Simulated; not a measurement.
## Band structure of Be₂B

```
CELL_PARAMETERS angstrom
0.00000 2.28688 2.28688
2.28688 0.00000 2.28688
2.28688 2.28688 0.00000
ATOMIC_POSITIONS crystal
Be 0.75000 0.75000 0.75000
Be 0.25000 0.25000 0.25000
B 0.00000 0.00000 0.00000
```

Atom numbers follow the list: Be1, Be2, B3.

The cell is the one relaxed in the Materials Project (mp-1432), not relaxed further here; entries there can be hypothetical.

Level of theory: DFT, r2SCAN, all-electron LAPW, scalar-relativistic.

Numerical set-up: a Γ-centred 15×15×15 k mesh, Fermi–Dirac smearing of 0.03 eV, basis error target 1 meV/atom, no spin polarisation.

Points in fractions of the reciprocal vectors of this cell: Γ (0, 0, 0), X (0.5, 0, 0.5), U (0.625, 0.25, 0.625), K (0.375, 0.375, 0.75), L (0.5, 0.5, 0.5), W (0.5, 0.25, 0.75). The path joins them by straight lines in the order Γ–X–U–K–Γ–L–W–X; legs that retrace an earlier one aren't tabulated. Energies are in eV from the Fermi level.

(1) List the levels at Γ between -5 and 4.5 eV.

(2) List the levels at X between -5 and 4.5 eV.

(3) List the levels at K between -5 and 4.5 eV.

(4) What is the band gap?

Results:

(1) 2.94 (×3).

(2) -2.65 (×2), 3.72.

(3) -4.98, -4.66, -1.87.

(4) none: with an odd electron count and no spin polarisation the bands can't all be full, a metal in this set-up (spin order or a larger cell could open a gap).

The run behind this (3 atoms in its input) took 12 s of wall time on one thread of Arm Neoverse V1, with a peak memory of 0.31 GiB. Launch command: `dft run input.yaml --threads 1 --pin off --max-ram 4096MiB --backend cpu --events-out ev --progress --plain --runs-dir out`. The host was shared, so the time is rough. The program was a development build.
